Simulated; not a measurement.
Crystal: VO2.

```
V O
1.0
     2.51207   -1.53360    0.00000
     2.51207    1.53360    0.00000
    -1.55291    0.00000    4.80323
V O
1 2
Direct
  0.00000 0.00000 0.00000
  0.26167 0.26167 0.79892
  0.73833 0.73833 0.20108
```

The cell comes from a database or a generator and needn't be the stable form of this composition.

Base run:

| Quantity | Value |
| --- | --- |
| Program | unnamed code |
| Functional | PBEsol |
| Potentials or basis | all-electron LAPW, scalar-relativistic |
| Cutoff | 411 eV (chosen from the basis error) |
| Basis error allowed | 0.002 eV/atom |
| k mesh | 10 × 10 × 6 |
| Occupations | fermi-dirac, width 0.05 eV |
| Spin | collinear spin, ferromagnetic start |
| Starting moments | [2.0, 0.0, 0.0] μB |
| Hubbard terms | V d U = 6 eV |

Its results: band gap on the k mesh 1.87 eV, indirect (least direct gap 2.22 eV); pressure -6.7 GPa; net moment 1.00 μB per cell; site moments V +0.99; O -0.07 μB; largest force 0.694 eV/Å.

Problem. The run is repeated on the same cell with these changes: hubbard terms from V d U = 6 eV to V d U = 4 eV. What comes out?

Solution. Band gap on the k mesh 1.28 eV, indirect (least direct gap 1.65 eV); pressure -8.7 GPa; net moment 1.00 μB per cell; site moments V +0.97; O -0.06 μB; largest force 0.765 eV/Å.

Caveats: the magnetic state may not be the lowest; U is the effective U less J, on atomic orbitals that reach past the spheres; the density of states is complete only up to the lowest level of the last band computed.

A k mesh can miss the band edges.

Cost: of two timed runs behind this (inputs of 3 atoms), the shorter needed 3.5 min of wall time and the longer 3.8 min, on 4 threads of Intel Xeon Platinum 8488C (Sapphire Rapids). Launch command: `dft run input.yaml --threads 4 --pin off --max-ram 12288MiB --backend cpu --events-out ev --progress --plain --runs-dir out`. The hosts were shared with other jobs. The program was a development build.
